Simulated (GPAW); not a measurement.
Runs of GPAW 26.7.0 on WSeS. The cell holds a slab with vacuum, 6 atoms: a = 3.248 Å, b = 3.248 Å, c = 22.773 Å, α = 90.00°, β = 90.00°, γ = 120.00°. 

| task | level | potentials or basis | k mesh | band path | band points | mesh quality | gap on the mesh (eV) | largest force (eV/Å) |
| --- | --- | --- | --- | --- | --- | --- | --- | --- |
| band structure | r2SCAN | GPAW PAW data sets (gpaw-data 1.2.1), pw | 6 × 6 × 1 | GMKGALHA,LM,KH | 61 | not flagged | 0.88 | 0.03 |
| band structure | PBEsol | PAW data sets generated in the run's folder for this functional, pw | 6 × 6 × 1 | GMKGALHA,LM,KH | 61 | not flagged | 0.79 | 0.11 |
| single point | PBEsol | PAW data sets generated in the run's folder for this functional, pw | 9 × 9 × 2 | - | - | not flagged | 0.79 | (b) |
| band structure | LDA | the program's PAW data sets (release 1.2.1) made for this functional, pw | 6 × 6 × 1 | GMKGALHA,LM,KH | 61 | not flagged | 0.80 | (a) |

Alike in all rows: no spin polarisation; cell as given; cutoff (eV) 600; smearing fermi-dirac 0.05 eV.

Problem. Estimate the missing entries.

Solution. (a) 0.44; (b) 0.12.

Caveats: spin-orbit coupling is left out, which moves the levels of the heavy elements; the PAW data sets were made with another functional, which shifts forces and pressure a little (some runs).

A k mesh can miss the band edges, and the runs leave out spin-orbit coupling on Se, W.

Wall time of the runs with 6 atoms in the input: PBEsol single point, 2.5 min; PBEsol band structure, 5.2 min; LDA band structure, 5.5 min; r2SCAN band structure, 12 min. They ran on one thread of Intel Xeon Platinum 8488C (Sapphire Rapids). The times give a sense of scale, and aren't a controlled comparison. The hosts were shared, so the times are rough.
